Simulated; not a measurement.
RuN, space group F-43m, a scan of the Hubbard U

With the program, Python API.

Run as a notebook:

In [1]:
```python
import warnings

import dft as az
import numpy as np
```

In [2]:
```python
SMEARING = "Marzari-Vanderbilt"
MESH = (13, 13, 13)
XC = "pbesol"
ECUT = 510
TOLERANCE = 1e-10
```

In [3]:
```python
def count_gap(report):
    # lowest empty less highest filled band, counting bands; zero where they overlap
    return max(report.get("gap_by_band_count_ev") or 0.0, 0.0)

warnings.simplefilter("ignore", az.DeckWarning)
```

In [4]:
```python
xtal = (
    az.Lattice.fcc(4.564274)
    .space_group(216)
    .atom("Ru", (0.0, 0.0, 0.0))
    .atom("N", (0.25, 0.25, 0.25))
    .primitive()
)
```

In [5]:
```python
xtal.resolved().sites[-1]
```
Out [5]:
```text
Site(symbol='N', position=(0.25, 0.25, 0.25), moment=None, axis=None, held=None, saved=None)
```

In [6]:
```python
base = (
    xtal.calculation()
    .occupations(SMEARING)
    .kpoints(mesh=MESH)
    .functional(XC)
    .basis(ECUT)
    .scf(tolerance=TOLERANCE)
    .band_table()
)
rows = []
for u in [2.0, 4.0, 6.0, 8.0]:
    report = base.hubbard("Ru", "d", u_eff=u).run().report
    shell = report["hubbard"]["n_scf"]
    rows.append((u, count_gap(report), sum(shell) / len(shell), report["n_iterations"]))
print("      U_eff eV  gap by band count eV  Ru d occupation (projector)      iterations")
for row in rows:
    print(f"{str(row[0]):>14s}  {row[1]:20.3f}  {row[2]:27.4f}  {row[3]:14d}")
```
```text
      U_eff eV  gap by band count eV  Ru d occupation (projector)      iterations
           2.0                 0.000                       6.9618               9
           4.0                 0.000                       6.9769               9
           6.0                 0.000                       6.9812              11
           8.0                 0.000                       6.9789              11
```

Spin is left out of this run. A gap by band count of zero or less means overlapping bands, a metal, and at an odd count of electrons it is no gap at all. A Hubbard U without spin forces both spins into the same orbitals, which can open a gap or pick a state that a spin-polarised run wouldn't. The structure comes from a database of computed cells and needn't be a stable or known phase. Levels are Kohn-Sham eigenvalues on this mesh, without spin-orbit coupling. Shell occupations and the effect of U depend on the projectors; a run with no .spin step is spin-unpolarised, and each U may end in a state that isn't the lowest. The script silences the warnings on its input, which a real study should read. Run time: 13 s on 1 thread of Arm Neoverse V2 (shared host), peak memory 0.4 GiB.
